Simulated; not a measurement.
# TaCu3Te4: the cost of one run

Method: DFT PBE, scalar-relativistic, plane waves, PAW.

1 further run of the same task is left out (it didn't finish).

## 1. The structure to begin with

The structure is cubic, space group P-43m (No. 215). The conventional cell has a = 5.960 Å, b = 5.960 Å, c = 5.960 Å, α = 90.00°, β = 90.00°, γ = 90.00°. Ta (site symmetry -43m) is surrounded by 4 Te at 2.65 Å and 6 Cu at 2.98 Å. Cu (site symmetry -42m) has 4 Te at 2.60 Å and 2 Ta at 2.98 Å in its first shell of neighbours. Te (site symmetry 3m) is surrounded by 3 Cu at 2.60 Å and 1 Ta at 2.65 Å.

As a file:

```
CELL_PARAMETERS angstrom
5.95981 0.00000 0.00000
0.00000 5.95981 0.00000
0.00000 0.00000 5.95981
ATOMIC_POSITIONS crystal
Ta 0.00000 0.00000 0.00000
Cu 0.00000 0.50000 0.00000
Cu 0.50000 0.00000 0.00000
Cu 0.00000 0.00000 0.50000
Te 0.25648 0.74352 0.74352
Te 0.25648 0.25648 0.25648
Te 0.74352 0.25648 0.74352
Te 0.74352 0.74352 0.25648
```

(A quick probe on a coarse mesh, which set the mesh and smearing, is not shown.)

## 3. The relaxation

File input.yaml:

```yaml
crystal:
  lattice:
    - [5.95981266, 0.0, 0.0]
    - [0.0, 5.95981266, 0.0]
    - [0.0, 0.0, 5.95981266]
  atoms:
    - { symbol: Ta, position: [0.0, 0.0, 0.0] }
    - { symbol: Cu, position: [0.0, 0.5, 0.0] }
    - { symbol: Cu, position: [0.5, 0.0, 0.0] }
    - { symbol: Cu, position: [0.0, 0.0, 0.5] }
    - { symbol: Te, position: [0.25647736, 0.74352264, 0.74352264] }
    - { symbol: Te, position: [0.25647736, 0.25647736, 0.25647736] }
    - { symbol: Te, position: [0.74352264, 0.25647736, 0.74352264] }
    - { symbol: Te, position: [0.74352264, 0.74352264, 0.25647736] }
basis:
  ecutwfc: 420
kpoints:
  mp_grid: { grid: [6, 6, 6] }
hamiltonian:
  xc: pbe
scf:
  occupations: { method: gaussian, width: 0.02 }
output:
  forces: true
  stress: true
  eigenvalues: true
relax:
  adjacent_minimum: "off"
  f_tol: 0.01
  max_steps: 80
  cell: { stress_tol: 0.05 }
```

Started as:

```sh
> dft run input.yaml --threads 1 --pin off --max-ram 2560MiB --backend cpu --events-out ev --progress --plain --runs-dir out
```

What time and memory should one allow on 1 thread of Arm Neoverse V2, shared host?

About 3.5 min, with a peak of 0.65 GiB.
